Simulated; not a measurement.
## Several inputs for Na3MgPCO7

Cell: a COD entry (perhaps calculated rather than measured) whose atoms were relaxed with PBE, the cell held.

```cif
data_Na3MgPCO7
_symmetry_space_group_name_H-M 'P2_1/m'
_symmetry_Int_Tables_number 11
_cell_length_a 5.1560
_cell_length_b 6.6165
_cell_length_c 8.8266
_cell_angle_alpha 90.000
_cell_angle_beta 90.308
_cell_angle_gamma 90.000
loop_
_atom_site_label
_atom_site_type_symbol
_atom_site_symmetry_multiplicity
_atom_site_Wyckoff_symbol
_atom_site_fract_x
_atom_site_fract_y
_atom_site_fract_z
Na1 Na 4 f 0.7488 0.9943 0.2651
Na5 Na 2 e 0.7630 0.2500 0.9184
Mg Mg 2 e 0.7822 0.7500 0.6466
P P 2 e 0.7074 0.2500 0.5852
C C 2 e 0.7299 0.7500 0.9369
O13 O 2 e 0.9574 0.7500 0.8747
O15 O 2 e 0.5267 0.7500 0.8492
O17 O 2 e 0.7063 0.7500 0.0822
O19 O 4 f 0.7793 0.4383 0.6820
O23 O 2 e 0.8503 0.2500 0.4317
O25 O 2 e 0.5909 0.7500 0.4462
```

One atom of each set is listed.

Reference run. Computed with an electronic-structure code: DFT, PBE, plane waves and PAW, scalar-relativistic, 420 eV cutoff, Γ-centred 4×3×3 k-points, Fermi–Dirac smearing 0.02 eV.

It gives V_zz (10²¹ V/m²) O15 11.75 (η 0.75), C 2.52 (η 0.02), Na5 1.74 (η 0.77), among others. Each of these runs changes the input as listed (caps on SCF iterations aside):

A. accuracy: not typed → medium
B. scf.convergence.dr2_threshold: not typed → 1e-06; hamiltonian.dispersion: not typed → d3bj
C. scf.mixing.algorithm: not typed → broyden; scf.mixing.beta: not typed → 0.2; scf.mixing.ndim: not typed → 4; basis.ecutwfc: not typed → 800 eV; kpoints.mp_grid.grid: [4, 3, 3] → [3, 2, 2]
D. scf.lower_state_search: not typed → off; scf.occupations.method: fermi_dirac → methfessel_paxton; scf.occupations.width: 0.02 → 0.3
E. scf.algorithm: not typed → density_mixing

Problem. How does each run end, and how far do the gradients move?

Solution. 

```csv
run,O15 V_zz (η),C V_zz (η),Na5 V_zz (η),"largest change of a gradient tensor, all atoms",note
A,11.75 (0.75),2.52 (0.02),1.74 (0.77),0.00,converged
B,11.75 (0.75),2.52 (0.02),1.74 (0.77),0.00,converged
C,11.76 (0.75),2.54 (0.03),1.74 (0.77),0.02,converged; mesh coarser than the reference's
D,11.75 (0.75),2.52 (0.02),1.74 (0.77),0.00,converged
E,11.75 (0.75),2.52 (0.02),1.74 (0.77),0.00,converged
```

Run C moves them most, on O25 (V_zz from 8.69 to 8.71); against its own size the tensor moves most on C among sites above 0.3 (by 0.02, V_zz from 2.52 to 2.54).

Run C changes basis.ecutwfc, kpoints.mp_grid.grid together, so the table can't tell their shares apart.

Cost: 6 timed runs behind this (inputs of 26 atoms) took 50 s to 3.1 min of wall time each (median 54 s), on one thread of Arm Neoverse V1. Launch command: `dft run input.yaml --threads 1 --pin off --max-ram 3072MiB --backend cpu --events-out ev --progress --plain --runs-dir out`. The hosts were shared, and the program was a development build.
